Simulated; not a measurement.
HgTe:

```
CELL_PARAMETERS angstrom
-3.04560 3.04560 1.55941
3.04560 -3.04560 1.55941
3.04560 3.04560 -1.55941
ATOMIC_POSITIONS crystal
Hg 0.75000 0.25000 0.50000
Te 0.00000 0.00000 0.00000
```

Measurements of this composition are mostly on another form, of space group No. 216.

Base run:

```yaml
Program: an electronic-structure code
Functional: LDA
Potentials_or_basis: all-electron LAPW, scalar-relativistic
Cutoff: 207 eV (chosen from the basis error)
Basis_error_allowed: 0.001 eV/atom
k_mesh: 10 × 10 × 10
Occupations: fermi-dirac, width 0.05 eV
Spin: no spin polarisation
```

Its results: pressure -4.9 GPa.

Q: The run is repeated on the same cell with these changes: functional from LDA to r2SCAN. What comes out?

A: Pressure -1.1 GPa.

Of two timed runs behind this, the shorter needed 24 s of wall time and the longer 4.3 min, on one thread of AMD EPYC 9R45 (Zen 5) or Intel Xeon at 2.5 GHz (Skylake/Cascade Lake). Shared hosts; development build.
